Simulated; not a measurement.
Telling polymorphs of MgAl2S4 apart by ²⁷Al

Level of theory: DFT, r2SCAN, plane waves and PAW, scalar-relativistic, 500 eV cutoff. Q(²⁷Al) = 146.6 mb, I = 5/2. The cells come from the Materials Project (computed, not necessarily observed phases), with the atoms as given. Spin–orbit coupling is left out.

Problem. Rank the structures by their largest ²⁷Al |C_Q|, smallest first.
A.
MgAl2S4
Space group Pnma (No. 62); a = 12.5484, b = 7.2318, c = 5.9173 Å.

| site | Wyckoff | site symmetry | x | y | z |
| --- | --- | --- | --- | --- | --- |
| Mg | 4c | .m. | 0.7354 | 0.7500 | 0.0020 |
| Al5 | 4c | .m. | 0.9151 | 0.7500 | 0.5906 |
| Al9 | 4a | -1 | 0.0000 | 0.0000 | 0.0000 |
| S13 | 4c | .m. | 0.9161 | 0.7500 | 0.2140 |
| S17 | 4c | .m. | 0.5739 | 0.7500 | 0.7286 |
| S21 | 8d | 1 | 0.8422 | 0.9952 | 0.7606 |
B.
MgAl2S4
```cif
data_MgAl2S4
_symmetry_space_group_name_H-M 'Fd-3m:1'
_symmetry_Int_Tables_number 227
_cell_length_a 10.1767
_cell_length_b 10.1767
_cell_length_c 10.1767
_cell_angle_alpha 90.000
_cell_angle_beta 90.000
_cell_angle_gamma 90.000
loop_
_atom_site_label
_atom_site_type_symbol
_atom_site_symmetry_multiplicity
_atom_site_Wyckoff_symbol
_atom_site_fract_x
_atom_site_fract_y
_atom_site_fract_z
Mg Mg 8 a 0.7500 0.7500 0.2500
Al Al 16 d 0.3750 0.1250 0.8750
S S 32 e 0.6131 0.8869 0.1131
```

Solution. B (1.09 MHz), A (3.30 MHz).

Run times: of two timed runs behind this (inputs of 14 to 28 atoms), the shorter took 16 s of wall time and the longer 2.1 min, on one thread of Intel Xeon 6975P-C (Granite Rapids) or Intel Xeon Platinum 8488C (Sapphire Rapids). Launch command: `dft run input.yaml --threads 1 --pin off --max-ram 2560MiB --backend cpu --events-out ev --progress --plain --runs-dir out`. The hosts were shared, so the times are rough. The program was a development build.
